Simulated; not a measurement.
# The polar optical mode of CsI at 40 GPa, worked through

Computed with DFT LDA, scalar-relativistic, plane waves, PAW. Cutoff 420 eV, 6×6×6 k-points (Γ-centred), fixed occupations. No spin polarisation. Phonons by linear response, acoustic sum rule imposed.

The cell, relaxed at 40 GPa:
```xyz
2
Lattice="0.0000 3.0352 3.0352 3.0352 0.0000 3.0352 3.0352 3.0352 0.0000" Properties=species:S:1:pos:R:3 pbc="T T T"
Cs    0.0000    0.0000    0.0000
I     3.0352    3.0352    3.0352
```

Spin–orbit coupling is left out, which matters for heavy elements. Other phases may be more stable at this pressure. The run warned that the force constants aren't converged on this k mesh, so the frequencies and all that is formed from them are rough. The bands were filled as in an insulator; under compression the gap may have closed between mesh points.

Linear response gives ν_TO = 178.2 cm⁻¹, Born charges ±1.418 e (positive on Cs) and ε∞ = 5.720. The primitive cell holds 55.924 Å³, and the masses are 132.905 and 126.904 amu.

Q: Find ν_LO and the static dielectric constant.

A: The long-wave field adds a restoring force: ω_LO² − ω_TO² = Z*²e²/(ε_vac ε∞ μV). In these units ν_LO² − ν_TO² = 4.92064×10⁷ Z*²/(μ V ε∞) cm⁻², with μ = m₁m₂/(m₁ + m₂) = 64.918 amu: 4763 cm⁻². So ν_LO = √(178.2² + 4763) = 191.1 cm⁻¹, and the run gives 191.1. Lyddane–Sachs–Teller then gives ε0 = ε∞ (ν_LO/ν_TO)² = 6.58, against 6.58 in the run (it forms both from the same three quantities, so the match checks the arithmetic only). Between ν_TO and ν_LO the dielectric function is negative and an undamped crystal reflects fully: a reststrahlen band from 52.3 to 56.1 μm.

Q: What do the Clausius–Mossotti polarisability and the Szigeti charge come to?

A: With the Lorentz local field, α = (3V/4π)(ε∞ − 1)/(ε∞ + 2) = 8.16 Å³ for the pair, and e_S = 3Z*/(ε∞ + 2) = 0.55 e. The Born charge includes the electrons' response to the dipole's own local field, and e_S takes that enhancement out. The Lorentz field assumes point-like polarisable ions, a poor picture once ε∞ is this large, since the electron clouds then overlap or are shared, so both numbers are formal here.

Q: How strongly does a slow electron couple to the LO mode?

A: For one isotropic parabolic band, Fröhlich's constant is α_F = (1/ε∞ − 1/ε0) √(m* Ry/ħω_LO), with Ry = 13.606 eV, ħω_LO = 23.7 meV and m* in free-electron masses: α_F = 0.0228 × 23.97 × √m* = 0.55 √m*. The band mass isn't part of this run; for m* = 0.1, 0.3 and 1 it gives 0.17, 0.30, 0.55. In weak coupling the polaron lies α_F ħω_LO below the band edge (7 meV at m* = 0.3) with a mass m*(1 + α_F/6); past α_F of about 5 or 6 that expansion fails. A semilocal functional's ε∞ tends to be too large, which taken alone lowers α_F.

This rock-salt form isn't the usual stable structure of the compound at low pressure.

The LDA phonon run behind this took 37 s of wall time on one thread (processor not recorded). The program was a development build.
